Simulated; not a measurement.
# Re₂C: a prediction, then the measurements

Theory: DFT PBE, scalar-relativistic, plane waves, PAW.

Plane waves to 420 eV, a k mesh through Γ of 12×12×4 on the computed 6-atom cell and Gaussian smearing (0.10 eV); no spin polarisation.

Relaxed structure, symmetry kept:

```yaml
crystal:
  lattice:
    - [2.85899, 0.00000, 0.00000]
    - [-1.42950, 2.47596, 0.00000]
    - [0.00000, 0.00000, 9.89162]
  atoms:
    - { symbol: Re, position: [0.33333, 0.66667, 0.60846] }
    - { symbol: Re, position: [0.66667, 0.33333, 0.10846] }
    - { symbol: Re, position: [0.66667, 0.33333, 0.39154] }
    - { symbol: Re, position: [0.33333, 0.66667, 0.89154] }
    - { symbol: C, position: [0.33333, 0.66667, 0.25000] }
    - { symbol: C, position: [0.66667, 0.33333, 0.75000] }
```

| Quantity | Value |
| --- | --- |
| Space group | P6_3/mmc (No. 194) |
| Volume per atom | 11.67 Å³ |
| Formation energy from the elements' standard states (uncorrected) | -0.053 eV/atom |
| Kohn–Sham band gap | none (metal) |
| Density of states at the Fermi level | 1.51 states/eV per cell |
| Löwdin character within 0.5 eV of the Fermi level | Re 5d 86 %, C 2p 11 % |
| Bulk modulus | 398 GPa |
| Its pressure derivative | 4.5 |

Spin-orbit coupling is left out, which matters for the bands of heavy elements.

**The experiment to reproduce.**

From “Novel rhenium carbides at 200 GPa”, 2020, arxiv:2002.01221, for a bulk crystal of Re2C: bulk modulus 375 ± 15 GPa.

Measured bulk modulus of Re2C: 375 GPa (the paper above). This calculation gives 398 GPa (+6.0 %). The calculation is for 0 K without zero-point motion.

Cost: 9 runs of about 3.9 core-minutes in all, on Intel Xeon Platinum 8581C (Emerald Rapids) (shared hosts).